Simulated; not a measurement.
**Compressing CoRh₂O₄: a fit and a missing row**

CoRh₂O₄, Fd-3m, a = 8.558 Å. The structure is a Materials Project entry; whether it is the stable form wasn't checked. The program: PBE, PAW, 420 eV, Γ-centred 8×8×8 mesh on 14 atoms, Gaussian smearing 0.02 eV; collinear spin, largest moment 2.2 μB. Shape and atoms are relaxed at each volume; pressure is positive in compression.

| V (Å³/atom) | P (GPa) |
| --- | --- |
| 9.849 | ? |
| 10.184 | 21.65 |
| 10.520 | 13.11 |
| 10.856 | 5.98 |
| 11.191 | 0.01 |
| 11.527 | -4.97 |
| 11.863 | -9.12 |
| 12.311 | -13.60 |

**Question.** Take V0 = 11.191 Å³/atom, count pressures from its P0 = 0.01 GPa, fit the third-order Birch–Murnaghan form to the other rows, and predict the missing pressure.

**Answer.** With the Eulerian strain f = ½[(V0/V)^(2/3) − 1] and y = (P − P0)/[3f(1 + 2f)^(5/2)], the form is the line y = B0 + 1.5 B0 (B0′ − 4) f. Rows (f, y): 0.03244, 190.0; 0.02104, 187.2; 0.01023, 184.9; -0.00976, 178.7; -0.01907, 175.9; -0.03080, 172.7. Means f = 0.0006800, y = 181.57; Σ(Δf)² = 0.003004, ΣΔfΔy = 0.8353; the slope is their ratio. y = 181.4 + 278.0 f GPa, so B0 = 181.4 GPa and B0′ = 4 + 2 × (278.0)/(3 × 181.4) = 5.02. At V = 9.849, f = 0.04445, y = 193.76 and P = 31.98 GPa. The run gave 31.87 GPa, so the fit is 0.11 GPa too high, a small miss on the scale of the series.

The state reached may not be the lowest one. The program reads another magnetic order as possibly lower. Moments started parallel, and an antiferromagnetic order may lie lower.

Cost: 8 runs of about 38 core-minutes in all, on Arm Neoverse V2 (shared hosts).